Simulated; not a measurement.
**Property card for CoCl₂**

Method: DFT PBE+D3(BJ), scalar-relativistic, plane waves, PAW.

Plane waves to 420 eV, a k mesh through Γ of 12×12×12 on the computed 3-atom cell and Gaussian smearing (0.02 eV); collinear spin from starting moments 2.75 0.2 0.2 μB.

The structure is relaxed at this level of theory with its symmetry kept. Whether it is the stable form of this composition wasn't checked.

The structure is trigonal, space group R-3m (No. 166). Conventional cell: a = 3.495 Å, b = 3.495 Å, c = 18.681 Å, α = 90.00°, β = 90.00°, γ = 120.00°. Co (site symmetry -3m) is surrounded by 6 Cl at 2.42 Å. Cl (site symmetry 3m) has 3 Co at 2.42 Å as nearest neighbours.

```json
{
  "Volume per atom": "21.96 Å³",
  "Kohn–Sham band gap": "0.33 eV",
  "Löwdin character of the top 1 eV of the valence band": "Co 3d 67 %, Cl 3p 31 %",
  "Löwdin character of the lowest 1 eV of the conduction band": "Co 3d 94 % (semilocal functionals without a Hubbard U place empty 3d levels too low)",
  "Bader charges (e)": "Co (1 in the cell) 1.10, Cl (2 in the cell) -0.55",
  "Total moment": "3.00 μB per cell",
  "Site moments (μB; atoms counted from 1 over the whole cell)": "Co (atom 1) 2.50, Cl (atom 2) 0.18, Cl (atom 3) 0.18"
}
```

The cell holds one magnetic atom, so it can only be ferromagnetic; an antiferromagnetic order may lie lower. An atom lies near a switch of its D3 coefficient C6 between reference coordination numbers, so the dispersion energy changes steeply there and can make or shift the minimum.

Only this magnetic start was tried.

Cost: 1 run of about 1.9 core-minutes, on Arm Neoverse V1 (shared hosts).